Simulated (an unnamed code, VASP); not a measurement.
**One calculation of Fe, two programs**

```
Fe
1.0
     2.43416    0.00000    0.00000
    -1.21708    2.10804    0.00000
     0.00000    0.00000    3.84193
Fe
2
Direct
  0.33333 0.66667 0.25000
  0.66667 0.33333 0.75000
```

Alike in both runs: task electric field gradients; functional PBEsol; k mesh 17 × 17 × 10; occupations fermi-dirac, width 0.08 eV; no spin polarisation.

```csv
,VASP,unnamed code
version,VASP 6.6.1,unnamed code
potentials or method,"VASP PAW PBE potentials, release 64 (Fe), cutoff 520 eV","all-electron PAW with datasets made for the crystal, scalar-relativistic"
```

The unnamed code gave:

* pressure (GPa): -1.3
* largest component of the traceless stress (GPa): 0.59
* Vzz of the field gradient on the site that differs most (V/Å²): -4.6

Q: Estimate VASP's values.

A: Pressure (GPa): -1.6; largest component of the traceless stress (GPa): 0.50; Vzz of the field gradient on the site that differs most (V/Å²): -8.2.

The unnamed code ran all-electron here, so the differences hold the error of VASP's frozen core and of both bases. The unnamed code warned: «printed_levels_off».

Caveats: the PAW data sets were made with another functional, which shifts forces and pressure a little (VASP); the run has no spin polarisation. Spin polarisation is off, so any magnetic state and its effect on volume and gap are missing.

How long it took:

- unnamed code: 21 s of wall time on 1 thread of an Intel Xeon 6975P-C (Granite Rapids), started by `dft run input.yaml --threads 1 --pin off --max-ram 3072MiB --backend cpu --events-out ev --progress --plain --runs-dir out`.

Each time is that of a single run on a host shared with other jobs, which can slow it. A run may also have computed things that aren't shown. The unnamed code was a development build.
